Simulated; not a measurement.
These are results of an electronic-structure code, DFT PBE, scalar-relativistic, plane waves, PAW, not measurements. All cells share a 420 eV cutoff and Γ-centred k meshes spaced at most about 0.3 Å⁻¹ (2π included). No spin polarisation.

These are static total energies at zero pressure.

Compare these two cells of Cd4Te3Se, each relaxed at this level.

A.

Space group P-43m (No. 215). a = 6.515 Å, b = 6.515 Å, c = 6.515 Å, α = 90.00°, β = 90.00°, γ = 90.00°
```csv
atom,site,symmetry,x,y,z
Cd,4e,.3m,0.2587,0.7413,0.2587
Te,3d,-42.m,0.5000,0.0000,0.0000
Se,1b,-43m,0.5000,0.5000,0.5000
```

B.

Space group R3m:H (No. 160). a = 4.608 Å, b = 4.608 Å, c = 45.113 Å, α = 90.00°, β = 90.00°, γ = 120.00°
```tsv
atom	site	symmetry	x	y	z
Cd	3a	3m	0.6667	0.3333	0.3298
Cd	3a	3m	0.0000	0.0000	0.2536
Cd	3a	3m	0.3333	0.6667	0.1677
Cd	3a	3m	0.6667	0.3333	0.0821
Te	3a	3m	0.0000	0.0000	0.1900
Te	3a	3m	0.3333	0.6667	0.1044
Te	3a	3m	0.6667	0.3333	0.0188
Se	3a	3m	0.6667	0.3333	0.2703
```

Problem. Which arrangement of the elements on these sites is preferred, and by what margin?

Solution. They are level within the accuracy (2 meV/atom apart, with A the lower in these runs). The two share one framework of sites and differ in which element sits where. A has Te and Se ordered on zinc blende sites, space group P-43m (No. 215), 34.6 Å³/atom and a gap of 0.48 eV on its mesh; B has Te and Se ordered on zinc blende sites, space group R3m (No. 160), 34.6 Å³/atom and a gap of 0.30 eV. Counting Se or Te atoms around Cd (for each partner element, those within 1.25 times its shortest distance or 1.15 times the sum of covalent radii, where it is the nearest in units of that sum or under 1.3), A and B both have Cd 4. Origin: A, invented; B, reached from a Materials Project cell.

These runs have no spin–orbit coupling, which can matter for Te. Kohn–Sham gaps at this level usually fall short of measured ones. The missing spin–orbit coupling can work the other way here. Cells relaxed within their symmetry can be saddle points.
